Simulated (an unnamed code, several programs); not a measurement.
LiBr (P6_3mc) from a database of computed structures, relaxed with r2SCAN in the unnamed code (plane waves, PAW): the symmetry is P6_3mc (No. 186, hexagonal); conventional cell a = 4.157 Å, c = 6.689 Å, 25.03 Å³ an atom. Li is surrounded by 4 Br at 2.53–2.54 Å; Br is surrounded by 4 Li at 2.53–2.54 Å. The cell was then scaled with its shape and fractional coordinates held, which makes it stiffer than a relaxed compression. (Simulation; spin polarisation is off.)

```tsv
V (Å³/atom)	E (meV/atom)
23.524	6.63
24.275	1.58
25.026	0.00
26.528	5.30
```

Q: Pass a cubic E = c₀ + c₁u + c₂u² + c₃u³, with u = V − 24.838 Å³, through these points.

A: c₀ = 0.10, c₁ = -1.024, c₂ = 2.752, c₃ = -0.1918 (meV and Å³).

Q: Where is the minimum, and what bulk modulus follows?

A: dE/du = 0 at u = +0.190, so V₀ = 25.03 Å³. B = V₀ d²E/dV² = 25.03 × (2c₂ + 6c₃u) = 25.03 × 5.286 = 132 meV/Å³, and 1 meV/Å³ is 0.16022 GPa: 21 GPa. A third-order Birch-Murnaghan fit to all five points gives 25.03 Å³ and 21 GPa.

Q: Predict the energy and the pressure at the withheld volume, 25.777 Å³.

A: With u = +0.939: E ≈ 1.41 meV and P = −dE/dV ≈ -0.58 GPa. The run gives 1.39 meV and, from its stress, -0.58 GPa.

Cost: 5 of the runs behind this (r2SCAN single point; inputs of 4 atoms) took 4 to 4.5 s of wall time each (median 4.2 s), on 2 threads of Arm Neoverse V1. Launch command: `dft run input.yaml --threads 2 --pin off --max-ram 2764MiB --backend cpu --events-out ev --progress --plain --runs-dir out`. The hosts were shared with other jobs. The unnamed code was a development build.
